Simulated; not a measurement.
**CaF₂: do energies and stresses tell the same story?**

Theory: DFT PBE, scalar-relativistic, plane waves, PAW.

Cutoff 420 eV; k points 4×6×4 on the computed 12-atom cell (Γ-centred); Gaussian smearing, width 0.02 eV; no spin polarisation.

Relaxed cell: Pnma, a = 6.007 Å, b = 3.647 Å, c = 7.080 Å, α = 90.00°, β = 90.00°, γ = 90.00°, 12 atoms in the primitive cell. This form isn't the usual stable structure of the compound.

Energies at zero smearing and pressures from the stress tensor, at volumes with shape and atoms relaxed:
| V (Å³/atom) | E − E(first) (meV/atom) | P (GPa) |
| --- | --- | --- |
| 11.376 | 0.00 | 12.13 |
| 11.764 | -24.37 | 8.14 |
| 12.152 | -39.96 | 4.84 |
| 12.539 | -48.29 | 2.15 |
| 12.927 | -50.80 | 0.00 |
| 13.315 | -48.77 | -1.64 |
| 13.703 | -43.29 | -2.84 |
| 14.220 | -32.31 | -3.93 |

Problem. Check P = −dE/dV between neighbouring volumes, and get the bulk modulus from the pressures alone.

Solution. With 1 eV/Å³ = 160.2 GPa:
```tsv
middle V (Å³/atom)	−ΔE/ΔV (GPa)	mean P (GPa)
11.570	10.069	10.137
11.958	6.440	6.491
12.346	3.442	3.496
12.733	1.034	1.078
13.121	-0.839	-0.816
13.509	-2.261	-2.236
13.961	-3.404	-3.383
```

The two differ by 0.07 GPa at most. The mean of two end pressures misses the average over a step by about ΔV² P″/12, up to 0.06 GPa here; with that taken off 0.03 GPa remains, from the finite cutoff, the mesh or the relaxation's tolerance. Around V = 12.927 Å³/atom, the two neighbours give B = −V ΔP/ΔV = 12.927 × 3.79 / 0.776 = 63.1 GPa, against B0 = 60.7 GPa from the Birch–Murnaghan fit of the energies.

Cost: 9 runs of about 18 core-minutes in all, on Arm Neoverse V1 (shared hosts).